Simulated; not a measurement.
**Equation of state of BePd**

```cif
data_structure
_symmetry_space_group_name_H-M 'Pm-3m'
_symmetry_Int_Tables_number 221
_cell_length_a 2.8130
_cell_length_b 2.8130
_cell_length_c 2.8130
_cell_angle_alpha 90.000
_cell_angle_beta 90.000
_cell_angle_gamma 90.000
_cell_volume 22.26
loop_
_atom_site_label
_atom_site_type_symbol
_atom_site_symmetry_multiplicity
_atom_site_Wyckoff_symbol
_atom_site_fract_x
_atom_site_fract_y
_atom_site_fract_z
_atom_site_occupancy
Be1 Be 1 a 0.00000 0.00000 0.00000 1
Pd1 Pd 1 b 0.50000 0.50000 0.50000 1
```

The runs use the primitive cell with vectors (2.813, 0.000, 0.000), (0.000, 2.813, 0.000), (0.000, 0.000, 2.813) Å, to which the k mesh refers.

The cell is COD entry 9008808, as deposited and not checked against the literature; nothing was relaxed.

Spin polarisation is left out, and whether a magnetic state lies lower isn't shown here.

All numbers are computed: DFT, PBE, all-electron LAPW, scalar-relativistic; DFT, PBE, PAW with the program's default frozen-core files, scalar-relativistic.

For LAPW: a Γ-centred 12×12×12 k mesh, Fermi–Dirac smearing of 0.08 eV, basis error target 1 meV/atom, no spin polarisation. PAW takes a cutoff of 420 eV at this cell. The runs share mesh, smearing and spin set-up. Plane-wave (PAW) pressures include the program's estimate of the Pulay term.

The cell above is scaled evenly, with fractional coordinates and shape held.

```csv
V/V(cell),V (Å³/atom),"P, LAPW (GPa)","P, PAW (GPa)"
0.9405,10.467,16.27,16.31
0.9800,10.907,7.06,7.10
1.0000,11.130,3.12,3.16
1.0200,11.352,-0.42,-0.38
1.0600,11.797,-6.42,-6.39
```

(1) What do Birch–Murnaghan fits to the pressures give?

Answers

(1) LAPW: V0 = 11.32 Å³/atom, B0 = 172 GPa, B0′ = 4.6; PAW: V0 = 11.33 Å³/atom, B0 = 172 GPa, B0′ = 4.6.

Run times: 10 timed runs behind this (inputs of 2 atoms) needed 2.8 to 18 s of wall time each (median 13 s), on one thread (processor not recorded). Launch command: `dft run input.yaml --threads 1 --pin off --max-ram 2048MiB --backend cpu --events-out ev --progress --plain --runs-dir out`. The program was a development build.
